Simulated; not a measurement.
**TiSb under pressure: fit and missing row**

TiSb, P6_3/mmc, a = 3.987 Å, c = 6.191 Å. The structure is a COD entry; whether it is the stable form wasn't checked. The program: PBEsol, PAW, 420 eV, Γ-centred 12×12×8 mesh on 4 atoms, Gaussian smearing 0.10 eV; no spin polarisation. Cell and atoms are relaxed at each pressure, and no other structure is tried, so the rows at high pressure may lie past a change of phase.

| V (Å³/atom) | P (GPa) |
| --- | --- |
| ? | 40.02 |
| 18.248 | 20.01 |
| 19.554 | 10.01 |
| 20.341 | 5.00 |
| 20.891 | 2.00 |
| 21.303 | 0.00 |
| 21.755 | -1.96 |

Problem. Take V0 = 21.303 Å³/atom, fit the third-order Birch–Murnaghan form to the other rows, and predict the missing volume.

Solution. With the Eulerian strain f = ½[(V0/V)^(2/3) − 1] and y = P/[3f(1 + 2f)^(5/2)], the form is the line y = B0 + 1.5 B0 (B0′ − 4) f. Rows (f, y): 0.05435, 94.8; 0.02939, 98.4; 0.01564, 98.7; 0.00655, 98.5; -0.00695, 97.4. Means f = 0.01980, y = 97.560; Σ(Δf)² = 0.002194, ΣΔfΔy = -0.1002; the slope is their ratio. y = 98.46 − 45.68 f GPa, so B0 = 98.5 GPa and B0′ = 4 + 2 × (-45.68)/(3 × 98.46) = 3.69. P = 40.02 GPa is met at f = 0.09258 (y = 94.23), so V = V0 (1 + 2f)^(−3/2) = 16.511 Å³/atom. The run gave 15.539 Å³/atom, so the fit is 0.972 Å³/atom too high, 16 % of the span of the series, against an rms of 0.016 Å³/atom on the fitted rows. The row lies outside the fitted range. The points of y bend away from a line: a fourth-order term fitted to them gives P = 42.37 GPa at this row's volume (the line 55.31, the run 40.02). With a term in f² added B0′ becomes 4.58, so this figure hangs on the form.

Timing: 7 of the runs behind this (inputs of 4 atoms) needed 52 s to 2.4 min of wall time each (median 59 s), on one thread of Arm Neoverse V2. Of these: PBEsol cell relaxation, 86 s. Launch command: `dft run input.yaml --threads 1 --pin off --max-ram 2560MiB --backend cpu --events-out ev --progress --plain --runs-dir out`. The hosts were shared with other jobs. The program was a development build.
